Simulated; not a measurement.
Crystal: CaSb2.

```
CELL_PARAMETERS angstrom
4.69673 0.00000 0.00000
0.00000 4.27080 0.00000
-2.02930 0.00000 8.76930
ATOMIC_POSITIONS crystal
Sb 0.95001 0.75000 0.38303
Sb 0.04999 0.25000 0.61697
Sb 0.19961 0.75000 0.98053
Sb 0.80039 0.25000 0.01947
Ca 0.59071 0.75000 0.71222
Ca 0.40929 0.25000 0.28778
```

The cell is a database's computed one.

- Program: an electronic-structure code
- Task: relaxation of cell and atoms
- Functional: revPBE
- Potentials or basis: built-in PAW
- Cutoff: 420 eV (not typed: the program's choice for these potentials)
- k mesh: 6 × 6 × 3
- Occupations: fermi-dirac, width 0.05 eV
- Spin: no spin polarisation

At the start: volume 29.32 Å³/atom.

Question: Where does the relaxation end?

Answer: It ends after 7 steps and the volume is 29.84 Å³/atom (+1.8 %); space group P2_1/m (No. 11, to 0.05 Å).

The path:
```csv
step,energy change (eV),largest force (eV/Å),volume (Å³)
1,0.0000,0.3542,175.90
2,-0.0312,0.0803,181.74
3,-0.0373,0.0134,179.90
4,-0.0380,0.0190,179.33
5,-0.0383,0.0055,179.15
6,-0.0384,0.0068,179.03
7,-0.0389,0.0068,179.03
```

Final structure:
```
CELL_PARAMETERS angstrom
4.72948 0.00000 -0.04303
0.00000 4.31730 0.00000
-2.12378 0.00000 8.78725
ATOMIC_POSITIONS crystal
Sb 0.94918 0.75000 0.38101
Sb 0.05082 0.25000 0.61899
Sb 0.21219 0.75000 0.98299
Sb 0.78781 0.25000 0.01701
Ca 0.59230 0.75000 0.70931
Ca 0.40770 0.25000 0.29069
```

Caveat: the plane-wave basis is chosen anew once the cell has moved, so the energies of steps on either side of that aren't comparable; the PAW data sets come from PBE, with cores solved anew for the run's functional, which leaves a small shift of forces and pressure.

The revPBE cell relaxation behind this (6 atoms in its input) took 54 s of wall time on 2 threads of AMD EPYC 7R43 (Zen 3), with a peak memory of 0.64 GiB. The command was `dft run input.yaml --threads 2 --pin off --max-ram 5632MiB --backend cpu --events-out ev --progress --plain --runs-dir out`. The host was shared with other jobs. The program was a development build.
